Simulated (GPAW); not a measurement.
# Cu3Ge (P-6m2) in GPAW: settings compared

Aim: see how the results for Cu3Ge move with the level of theory and the settings. Levels: PBEsol+D3(BJ), PBEsol+D3(BJ)+ATM, PBEsol+D4. Tasks: relaxation of cell and atoms.

All numbers are computed with GPAW 26.7.0; they aren't measurements. Logs are shortened: lines on timing, memory, paths and dates and some standing lists are left out, and cuts for length are marked. The log counts tension as positive stress, the text compression.

### 1 Starting point

It takes space group P-6m2 (No. 187, hexagonal). Conventional cell: a = 2.728 Å, b = 2.728 Å, c = 8.269 Å, α = 90.00°, β = 90.00°, γ = 120.00°. Ge (site symmetry -6m2) has 6 Cu at 2.65 Å and 6 Ge at 2.73 Å as nearest neighbours. Cu (site symmetry 3m) has 9 Cu at 2.55 to 2.73 Å and 3 Ge at 2.65 Å as nearest neighbours. Around Cu (site symmetry -6m2) lie 12 Cu at 2.55 to 2.73 Å.

The cell comes from a database or a generator and needn't be the stable form of this composition.

### 2 Relaxation of cell and atoms, PBEsol+D3(BJ)

The input, run.py:

```python
from ase import Atoms
from ase.calculators.mixing import SumCalculator
from ase.filters import FrechetCellFilter
from ase.io import write
from ase.optimize import BFGS
from dftd3.ase import DFTD3
from gpaw import GPAW, PW, setup_paths

setup_paths.insert(0, '.')

atoms = Atoms(['Ge', 'Cu', 'Cu', 'Cu'],
              cell=[[2.7283738311, 0.0, 0.0],
                    [-1.3641869156, 2.3628410488, 0.0],
                    [0.0, 0.0, 8.269485]],
              scaled_positions=[[0.0, 0.0, 0.0],
                                [0.6666666667, 0.3333333333, 0.257692],
                                [0.6666666667, 0.3333333333, 0.742308],
                                [0.0, 0.0, 0.5]],
              pbc=True)

calc = GPAW(mode=PW(600),
            xc='PBEsol',
            kpts={'size': (7, 7, 2), 'gamma': True},
            occupations={'name': 'fermi-dirac', 'width': 0.05},
            nbands=36,
            convergence={'density': 1e-05, 'forces': 0.0001},
            maxiter=150,
            txt='gpaw.txt')
atoms.calc = SumCalculator([calc, DFTD3(method='pbesol', damping='d3bj')])
opt = BFGS(FrechetCellFilter(atoms), trajectory='relax.traj', logfile='-')
done = opt.run(fmax=0.02, steps=60)
calc.write('gs.gpw')
write('result.traj', atoms)
print('Converged:', done)
print('Cell:', atoms.cell.cellpar().round(4))
print('Volume:', round(atoms.get_volume(), 4))
print(atoms.get_scaled_positions().round(5))
```

Potentials or basis: PAW data sets generated in the run's folder for this functional, pw.

On the command line:

```bash
$ gpaw-setup -f PBEsol Cu Ge
$ OMP_NUM_THREADS=1 python run.py
```

gpaw.txt:

```text
__  _  _
 | _ |_)|_||  |
 |__||  | ||/\| - 26.7.0

Input parameters:
  mode=PW(ecut=600.0),
  convergence={'density': 1e-05, 'forces': 0.0001},
  kpts=MonkhorstPack(size=(7, 7, 2), gamma=True),
  maxiter=150,
  nbands=36,
  occupations=Occupations(name='fermi-dirac', width=0.05),
  xc=XC(name='PBEsol')

Diagonalizing LCAO Hamiltonian
Converting LCAO to pw mode

           Cu

       Cu

           Cu

       Ge

Atoms  # Å, Bohr magnetons
|   | symbol |        x |        y |        z |    initial magnetic moments |
|---|--------|----------|----------|----------|-----------------------------|
| 0 |     Ge | 0.000000 | 0.000000 | 0.000000 | ( 0.0000,  0.0000,  0.0000) |
| 1 |     Cu | 1.364187 | 0.787614 | 2.130980 | ( 0.0000,  0.0000,  0.0000) |
| 2 |     Cu | 1.364187 | 0.787614 | 6.138505 | ( 0.0000,  0.0000,  0.0000) |
| 3 |     Cu | 0.000000 | 0.000000 | 4.134742 | ( 0.0000,  0.0000,  0.0000) |

Unit cell  # Å
| periodic |         x |        y |        z |  lengths |     angles |
|----------|-----------|----------|----------|----------|------------|
|      yes |  2.728374 | 0.000000 | 0.000000 | 2.728374 |  90.000000 |
|      yes | -1.364187 | 2.362841 | 0.000000 | 2.728374 |  90.000000 |
|      yes |  0.000000 | 0.000000 | 8.269485 | 8.269485 | 120.000000 |

Number of symmetries: 12
Symmetry operations  # r_c * U_cc + t_c -> r_c
|    | kind |            matrix            |
|----|------|------------------------------|
|  0 |  σ   |  1, 1, 0,  0,-1, 0,  0, 0, 1 |
|  1 |  C2  |  1, 1, 0,  0,-1, 0,  0, 0,-1 |
|  2 |  E   |  1, 0, 0,  0, 1, 0,  0, 0, 1 |
|  3 |  σ   |  1, 0, 0,  0, 1, 0,  0, 0,-1 |
|  4 |  C3  |  0, 1, 0, -1,-1, 0,  0, 0, 1 |
|  5 |  S3  |  0, 1, 0, -1,-1, 0,  0, 0,-1 |
|  6 |  σ   |  0,-1, 0, -1, 0, 0,  0, 0, 1 |
|  7 |  C2  |  0,-1, 0, -1, 0, 0,  0, 0,-1 |
|  8 |  σ   | -1, 0, 0,  1, 1, 0,  0, 0, 1 |
|  9 |  C2  | -1, 0, 0,  1, 1, 0,  0, 0,-1 |
| 10 |  C3  | -1,-1, 0,  1, 0, 0,  0, 0, 1 |
| 11 |  S3  | -1,-1, 0,  1, 0, 0,  0, 0,-1 |
[... 695 lines left out ...]
No gap
No difference between direct/indirect transitions

Stress tensor  # eV/Ang^3
|         x |         y |         z |
|-----------|-----------|-----------|
| -0.053103 | -0.000000 |  0.000000 |
| -0.000000 | -0.053103 | -0.000000 |
|  0.000000 | -0.000000 | -0.048540 |

Forces  # eV/Ang
|        x |       y |        z |
|----------|---------|----------|
| -0.00000 | 0.00000 |  0.00000 |  # Ge   0
|  0.00000 | 0.00000 | -0.08954 |  # Cu   1
| -0.00000 | 0.00000 |  0.08954 |  # Cu   2
| -0.00000 | 0.00000 |  0.00000 |  # Cu   3

Interpolating wave functions to new cell

           Cu

       Cu
           Cu

       Ge

Atoms  # Å, Bohr magnetons
|   | symbol |         x |         y |         z |    initial magnetic moments |
|---|--------|-----------|-----------|-----------|-----------------------------|
| 0 |     Ge | -0.000000 | -0.000000 | -0.000000 | ( 0.0000,  0.0000,  0.0000) |
| 1 |     Cu |  1.332621 |  0.769389 |  2.055607 | ( 0.0000,  0.0000,  0.0000) |
| 2 |     Cu |  1.332621 |  0.769389 |  5.955312 | ( 0.0000,  0.0000,  0.0000) |
| 3 |     Cu | -0.000000 | -0.000000 |  4.005460 | ( 0.0000,  0.0000,  0.0000) |
[... 408 lines left out ...]
SCF iterations
|iter     | |      energy | eigst |  dens |force |
|---------|-|-------------|-------|-------|------|
|iter:   1| |  -17.088845 | -3.02 |       |      |
|iter:   2| |  -17.087468 | -5.25 | -2.77 |      |
|iter:   3| |  -17.086517c| -5.29 | -2.97 |      |
|iter:   4| |  -17.086499c| -6.36 | -3.35 |      |
|iter:   5| |  -17.086476c| -6.58 | -3.55 |      |
|iter:   6| |  -17.086495c| -6.80 | -3.79 |      |
|iter:   7| |  -17.086498c| -8.22c| -4.22 |      |
|iter:   8| |  -17.086499c| -8.37c| -4.52 |      |
|iter:   9| |  -17.086499c| -8.98c| -5.16c|      |
|iter:  10| |  -17.086498c| -8.88c| -5.55c|-3.69 |
|iter:  11| |  -17.086498c| -9.60c| -6.27c|-5.23c|

Converged in 11 steps
Energy contributions relative to reference atoms: (reference = -192009.201408)

Energy contributions:
  Kinetic:         -15.427973
  Coulomb:          11.898685
  Zero:              0.152076
  External:          0.000000
  Xc:              -13.701500
  Entropy:          -0.015572
  Spinorbit:         0.000000
  ----------------------------
  Free energy:     -17.094284
  Extrapolated:    -17.086498

dipole moment: (10.925142, 10.457374, -26.157863)  # |e|*Ang
[... 26 lines left out ...]
No gap
No difference between direct/indirect transitions

Stress tensor  # eV/Ang^3
|         x |         y |         z |
|-----------|-----------|-----------|
| -0.043279 | -0.000000 |  0.000000 |
| -0.000000 | -0.043279 | -0.000000 |
|  0.000000 | -0.000000 | -0.036974 |

Forces  # eV/Ang
|        x |       y |        z |
|----------|---------|----------|
|  0.00000 | 0.00000 |  0.00000 |  # Ge   0
| -0.00000 | 0.00000 | -0.06842 |  # Cu   1
| -0.00000 | 0.00000 |  0.06842 |  # Cu   2
|  0.00000 | 0.00000 |  0.00000 |  # Cu   3

Interpolating wave functions to new cell

           Cu

       Cu
           Cu

       Ge

Atoms  # Å, Bohr magnetons
|   | symbol |         x |         y |         z |    initial magnetic moments |
|---|--------|-----------|-----------|-----------|-----------------------------|
| 0 |     Ge | -0.000000 | -0.000000 | -0.000000 | ( 0.0000,  0.0000,  0.0000) |
| 1 |     Cu |  1.333048 |  0.769636 |  2.040514 | ( 0.0000,  0.0000,  0.0000) |
| 2 |     Cu |  1.333048 |  0.769636 |  5.949391 | ( 0.0000,  0.0000,  0.0000) |
| 3 |     Cu | -0.000000 | -0.000000 |  3.994953 | ( 0.0000,  0.0000,  0.0000) |
[... 713 lines left out ...]
No gap
No difference between direct/indirect transitions

Stress tensor  # eV/Ang^3
|         x |         y |         z |
|-----------|-----------|-----------|
| -0.042159 | -0.000000 |  0.000000 |
| -0.000000 | -0.042159 | -0.000000 |
|  0.000000 | -0.000000 | -0.037957 |

Forces  # eV/Ang
|       x |        y |        z |
|---------|----------|----------|
| 0.00000 | -0.00000 |  0.00000 |  # Ge   0
| 0.00000 |  0.00000 |  0.02351 |  # Cu   1
| 0.00000 |  0.00000 | -0.02351 |  # Cu   2
| 0.00000 | -0.00000 | -0.00000 |  # Cu   3

Interpolating wave functions to new cell

           Cu

       Cu
           Cu

       Ge

Atoms  # Å, Bohr magnetons
|   | symbol |         x |         y |         z |    initial magnetic moments |
|---|--------|-----------|-----------|-----------|-----------------------------|
| 0 |     Ge | -0.000000 | -0.000000 | -0.000000 | ( 0.0000,  0.0000,  0.0000) |
| 1 |     Cu |  1.335277 |  0.770923 |  2.036516 | ( 0.0000,  0.0000,  0.0000) |
| 2 |     Cu |  1.335277 |  0.770923 |  5.947776 | ( 0.0000,  0.0000,  0.0000) |
| 3 |     Cu | -0.000000 | -0.000000 |  3.992146 | ( 0.0000,  0.0000,  0.0000) |
[... 714 lines left out ...]
Stress tensor  # eV/Ang^3
|         x |         y |         z |
|-----------|-----------|-----------|
| -0.040059 | -0.000000 |  0.000000 |
| -0.000000 | -0.040059 | -0.000000 |
|  0.000000 | -0.000000 | -0.039508 |

Forces  # eV/Ang
|        x |        y |        z |
|----------|----------|----------|
| -0.00000 |  0.00000 | -0.00000 |  # Ge   0
|  0.00000 | -0.00000 |  0.00799 |  # Cu   1
|  0.00000 | -0.00000 | -0.00799 |  # Cu   2
| -0.00000 |  0.00000 |  0.00000 |  # Cu   3

# Writing to gs.gpw (mode='')
```

Run time: 3.4 min. Hardware: 1 thread of Arm Neoverse V1, shared host; peak memory 0.3 GiB.

What came out:

| Property | Result |
| --- | --- |
| Free energy | -19.0968 eV |
| Relaxed volume | 12.34 Å³/atom |
| Relaxed cell | a = 2.674 Å, b = 2.674 Å, c = 7.966 Å, α = 90.00°, β = 90.00°, γ = 120.00° |
| Space group after relaxing (to 0.05 Å) | P-6m2 (No. 187) |
| Energy gained by relaxing | 34.2 meV/atom |
| Ionic steps | 11 |
| Pressure after relaxing | -0.1 GPa |
| Largest force after relaxing | 0.009 eV/Å |
| Band gap on the k mesh | none (metal or under the smearing width) |
| Dispersion energy per atom | -0.499 eV |

Forces in eV/Å, atoms in the order of the input:
```
Ge   0.000  0.000  0.000
Cu   0.000  0.000  0.009
Cu   0.000  0.000 -0.009
Cu   0.000  0.000  0.000
```

The path:
```tsv
step	energy change (eV)	largest force (eV/Å)	pressure (GPa)	volume (Å³)
1	0.0000	0.0509	-9.78	53.31
2	-0.0272	0.0563	-8.89	52.85
3	-0.1308	0.0883	1.58	48.77
4	-0.1339	0.0756	-0.04	49.28
5	-0.1341	0.0672	0.04	49.25
6	-0.1351	0.0047	0.25	49.18
7	-0.1354	0.0185	0.12	49.23
8	-0.1357	0.0248	-0.02	49.28
9	-0.1360	0.0263	-0.12	49.31
10	-0.1364	0.0208	-0.20	49.35
11	-0.1368	0.0092	-0.14	49.34
```

Final structure:
```
CELL_PARAMETERS angstrom
2.67439 0.00000 0.00000
-1.33719 2.31609 0.00000
0.00000 0.00000 7.96575
ATOMIC_POSITIONS crystal
Ge 0.00000 0.00000 0.00000
Cu 0.66667 0.33333 0.25525
Cu 0.66667 0.33333 0.74475
Cu 0.00000 0.00000 0.50000
```

Caveat: the k mesh is coarse (spacing up to 0.38 Å⁻¹), so the values aren't converged; with these Cu and Au data sets, volumes or pressures lay over 1.5 % or 2 GPa off other programs in two to four cells of ten; the real-space grid changes only in steps as the cell moves; pairwise dispersion overbinds metals, which lowers pressure and volume.

### 3 Relaxation of cell and atoms, PBEsol+D3(BJ)+ATM

run.py, as its differences from that of step 2:

```diff
@@ -28,3 +28,3 @@
             txt='gpaw.txt')
-atoms.calc = SumCalculator([calc, DFTD3(method='pbesol', damping='d3bj')])
+atoms.calc = SumCalculator([calc, DFTD3(damping='d3bj', params_tweaks=dict(method='pbesol', atm=True))])
 opt = BFGS(FrechetCellFilter(atoms), trajectory='relax.traj', logfile='-')
```

Potentials or basis: PAW data sets generated in the run's folder for this functional, pw.

On the command line:

```bash
$ gpaw-setup -f PBEsol Cu Ge
$ OMP_NUM_THREADS=1 python run.py
```

gpaw.txt:

```text
__  _  _
 | _ |_)|_||  |
 |__||  | ||/\| - 26.7.0

Input parameters:
  mode=PW(ecut=600.0),
  convergence={'density': 1e-05, 'forces': 0.0001},
  kpts=MonkhorstPack(size=(7, 7, 2), gamma=True),
  maxiter=150,
  nbands=36,
  occupations=Occupations(name='fermi-dirac', width=0.05),
  xc=XC(name='PBEsol')

Diagonalizing LCAO Hamiltonian
Converting LCAO to pw mode

           Cu

       Cu

           Cu

       Ge

Atoms  # Å, Bohr magnetons
|   | symbol |        x |        y |        z |    initial magnetic moments |
|---|--------|----------|----------|----------|-----------------------------|
| 0 |     Ge | 0.000000 | 0.000000 | 0.000000 | ( 0.0000,  0.0000,  0.0000) |
| 1 |     Cu | 1.364187 | 0.787614 | 2.130980 | ( 0.0000,  0.0000,  0.0000) |
| 2 |     Cu | 1.364187 | 0.787614 | 6.138505 | ( 0.0000,  0.0000,  0.0000) |
| 3 |     Cu | 0.000000 | 0.000000 | 4.134742 | ( 0.0000,  0.0000,  0.0000) |

Unit cell  # Å
| periodic |         x |        y |        z |  lengths |     angles |
|----------|-----------|----------|----------|----------|------------|
|      yes |  2.728374 | 0.000000 | 0.000000 | 2.728374 |  90.000000 |
|      yes | -1.364187 | 2.362841 | 0.000000 | 2.728374 |  90.000000 |
|      yes |  0.000000 | 0.000000 | 8.269485 | 8.269485 | 120.000000 |

Number of symmetries: 12
Symmetry operations  # r_c * U_cc + t_c -> r_c
|    | kind |            matrix            |
|----|------|------------------------------|
|  0 |  σ   |  1, 1, 0,  0,-1, 0,  0, 0, 1 |
|  1 |  C2  |  1, 1, 0,  0,-1, 0,  0, 0,-1 |
|  2 |  E   |  1, 0, 0,  0, 1, 0,  0, 0, 1 |
|  3 |  σ   |  1, 0, 0,  0, 1, 0,  0, 0,-1 |
|  4 |  C3  |  0, 1, 0, -1,-1, 0,  0, 0, 1 |
|  5 |  S3  |  0, 1, 0, -1,-1, 0,  0, 0,-1 |
|  6 |  σ   |  0,-1, 0, -1, 0, 0,  0, 0, 1 |
|  7 |  C2  |  0,-1, 0, -1, 0, 0,  0, 0,-1 |
|  8 |  σ   | -1, 0, 0,  1, 1, 0,  0, 0, 1 |
|  9 |  C2  | -1, 0, 0,  1, 1, 0,  0, 0,-1 |
| 10 |  C3  | -1,-1, 0,  1, 0, 0,  0, 0, 1 |
| 11 |  S3  | -1,-1, 0,  1, 0, 0,  0, 0,-1 |
[... 425 lines left out ...]
|         11 |         5.418 |     2.000 |
|         12 |         5.592 |     2.000 |
|         13 |         5.592 |     2.000 |
|         14 |         5.963 |     2.000 |
|         15 |         5.963 |     2.000 |
|         16 |         6.316 |     2.000 |
[... 8 lines left out ...]
|         25 |        23.614 |     0.000 |
|         26 |        25.170 |     0.000 |
|        ... |               |           |
|         35 |        28.960 |     0.000 |

No gap
No difference between direct/indirect transitions

Stress tensor  # eV/Ang^3
|         x |        y |         z |
|-----------|----------|-----------|
|  0.014914 | 0.000000 | -0.000000 |
|  0.000000 | 0.014914 |  0.000000 |
| -0.000000 | 0.000000 |  0.032401 |

Forces  # eV/Ang
|        x |        y |        z |
|----------|----------|----------|
|  0.00000 | -0.00000 |  0.00000 |  # Ge   0
|  0.00000 |  0.00000 | -0.05676 |  # Cu   1
|  0.00000 |  0.00000 |  0.05676 |  # Cu   2
| -0.00000 |  0.00000 | -0.00000 |  # Cu   3

Interpolating wave functions to new cell

           Cu

       Cu
           Cu
[... 1475 lines left out ...]
Stress tensor  # eV/Ang^3
|         x |         y |         z |
|-----------|-----------|-----------|
| -0.030483 | -0.000000 | -0.000000 |
| -0.000000 | -0.030483 | -0.000000 |
| -0.000000 | -0.000000 | -0.029787 |

Forces  # eV/Ang
|        x |       y |        z |
|----------|---------|----------|
| -0.00000 | 0.00000 |  0.00000 |  # Ge   0
|  0.00000 | 0.00000 |  0.01563 |  # Cu   1
|  0.00000 | 0.00000 | -0.01563 |  # Cu   2
| -0.00000 | 0.00000 |  0.00000 |  # Cu   3

# Writing to gs.gpw (mode='')
```

Wall time 2.7 min (1 thread of Arm Neoverse V1, shared host); peak memory 0.25 GiB.

What came out:

| Item | Value |
| --- | --- |
| Free energy | -18.8445 eV |
| Relaxed volume | 12.46 Å³/atom |
| Relaxed cell | a = 2.685 Å, b = 2.685 Å, c = 7.984 Å, α = 90.00°, β = 90.00°, γ = 120.00° |
| Space group after relaxing (to 0.05 Å) | P-6m2 (No. 187) |
| Energy gained by relaxing | 25.8 meV/atom |
| Ionic steps | 8 |
| Pressure after relaxing | 0.0 GPa |
| Largest force after relaxing | 0.018 eV/Å |
| Band gap on the k mesh | none (metal or under the smearing width) |
| Dispersion energy per atom | -0.432 eV |

Forces in eV/Å, atoms in the order of the input:
```
Ge   0.000  0.000  0.000
Cu   0.000  0.000  0.018
Cu   0.000  0.000 -0.018
Cu   0.000  0.000  0.000
```

The path:
```
step  energy change (eV)  largest force (eV/Å)  pressure (GPa)  volume (Å³)
   1              0.0000                0.0491           -8.46        53.31
   2             -0.0204                0.0535           -7.66        52.91
   3             -0.0981                0.0774            1.17        49.43
   4             -0.1000                0.0675            0.04        49.80
   5             -0.1002                0.0595            0.05        49.80
   6             -0.1019                0.0284            0.03        49.80
   7             -0.1020                0.0296            0.04        49.80
   8             -0.1032                0.0185            0.05        49.83
```

Final structure:
```xyz
4
Lattice="2.6846 0.0000 0.0000 -1.3423 2.3249 0.0000 0.0000 0.0000 7.9837" Properties=species:S:1:pos:R:3 pbc="T T T"
Ge    0.0000    0.0000    0.0000
Cu    1.3423    0.7750    2.0374
Cu    1.3423    0.7750    5.9463
Cu    0.0000    0.0000    3.9918
```

Caveat: the k mesh is coarse (spacing up to 0.38 Å⁻¹), so the values aren't converged; with these Cu and Au data sets, volumes or pressures lay over 1.5 % or 2 GPa off other programs in two to four cells of ten; the real-space grid changes only in steps as the cell moves; pairwise dispersion overbinds metals, which lowers pressure and volume.

### 4 Relaxation of cell and atoms, PBEsol+D4

run.py, as its differences from that of step 3:

```diff
@@ -5,3 +5,3 @@
 from ase.optimize import BFGS
-from dftd3.ase import DFTD3
+from dftd4.ase import DFTD4
 from gpaw import GPAW, PW, setup_paths
@@ -28,3 +28,3 @@
             txt='gpaw.txt')
-atoms.calc = SumCalculator([calc, DFTD3(damping='d3bj', params_tweaks=dict(method='pbesol', atm=True))])
+atoms.calc = SumCalculator([calc, DFTD4(method='pbesol')])
 opt = BFGS(FrechetCellFilter(atoms), trajectory='relax.traj', logfile='-')
```

On the command line:

```bash
$ gpaw-setup -f PBEsol Cu Ge
$ OMP_NUM_THREADS=1 python run.py
```

Run time: 4.4 min. Hardware: 1 thread of Arm Neoverse V1, shared host; peak memory 0.3 GiB.

Results (log left out):

| Quantity | Value |
| --- | --- |
| Free energy | -18.3652 eV |
| Relaxed volume | 12.55 Å³/atom |
| Relaxed cell | a = 2.693 Å, b = 2.693 Å, c = 7.993 Å, α = 90.00°, β = 90.00°, γ = 120.00° |
| Space group after relaxing (to 0.05 Å) | P-6m2 (No. 187) |
| Energy gained by relaxing | 20.4 meV/atom |
| Ionic steps | 10 |
| Pressure after relaxing | 0.1 GPa |
| Largest force after relaxing | 0.009 eV/Å |
| Band gap on the k mesh | none (metal or under the smearing width) |
| Dispersion energy per atom | -0.309 eV |

Forces in eV/Å, atoms in the order of the input:
```
Ge   0.000  0.000  0.000
Cu   0.000  0.000  0.009
Cu   0.000  0.000 -0.009
Cu   0.000  0.000  0.000
```

The path:
| step | energy change (eV) | largest force (eV/Å) | pressure (GPa) | volume (Å³) |
| --- | --- | --- | --- | --- |
| 1 | 0.0000 | 0.0512 | -7.40 | 53.31 |
| 2 | -0.0157 | 0.0544 | -6.69 | 52.96 |
| 3 | -0.0766 | 0.0688 | 0.96 | 49.89 |
| 4 | -0.0779 | 0.0611 | 0.10 | 50.18 |
| 5 | -0.0782 | 0.0533 | 0.05 | 50.20 |
| 6 | -0.0803 | 0.0312 | -0.07 | 50.25 |
| 7 | -0.0805 | 0.0364 | 0.00 | 50.23 |
| 8 | -0.0809 | 0.0373 | 0.15 | 50.18 |
| 9 | -0.0813 | 0.0275 | 0.20 | 50.18 |
| 10 | -0.0817 | 0.0094 | 0.12 | 50.22 |

Final structure:
```xyz
4
Lattice="2.6935 0.0000 0.0000 -1.3467 2.3326 0.0000 0.0000 0.0000 7.9927" Properties=species:S:1:pos:R:3 pbc="T T T"
Ge    0.0000    0.0000    0.0000
Cu    1.3467    0.7775    2.0408
Cu    1.3467    0.7775    5.9519
Cu    0.0000    0.0000    3.9964
```

Levels at points of the mesh, in eV from the Fermi level:
| k point | band 17 | band 18 | band 19 | band 20 | band 21 | band 22 |
| --- | --- | --- | --- | --- | --- | --- |
| (0.00, 0.00, 0.00) | -1.91 | -1.91 | -1.80 | 1.98 | 11.38 | 11.38 |
| (0.00, 0.00, 0.50) | -2.30 | -1.91 | -1.91 | 4.76 | 6.73 | 11.38 |

Caveat: the k mesh is coarse (spacing up to 0.38 Å⁻¹), so the values aren't converged; with these Cu and Au data sets, volumes or pressures lay over 1.5 % or 2 GPa off other programs in two to four cells of ten; the real-space grid changes only in steps as the cell moves; pairwise dispersion overbinds metals, which lowers pressure and volume.

### 5 The runs side by side

```tsv
level	gap on the mesh (eV)	pressure (GPa)	relaxed volume (Å³/atom)	largest force (eV/Å)
PBEsol+D3(BJ)	none	-0.1	12.34	0.01
PBEsol+D3(BJ)+ATM	none	0.0	12.46	0.02
PBEsol+D4	none	0.1	12.55	0.01
```

Alike in all rows: task relaxation of cell and atoms; potentials or basis PAW data sets generated in the run's folder for this functional, pw; no spin polarisation; cell relaxed; k mesh 7 × 7 × 2; cutoff (eV) 600; smearing fermi-dirac 0.05 eV; the mesh is coarse, so values aren't converged.

Caveats: all runs use coarse meshes; with these Cu and Au data sets, volumes or pressures lay over 1.5 % or 2 GPa off other programs in two to four cells of ten; the real-space grid changes only in steps as the cell moves; pairwise dispersion overbinds metals, which lowers pressure and volume.

Absolute energies hang on the potentials; compare differences alone.
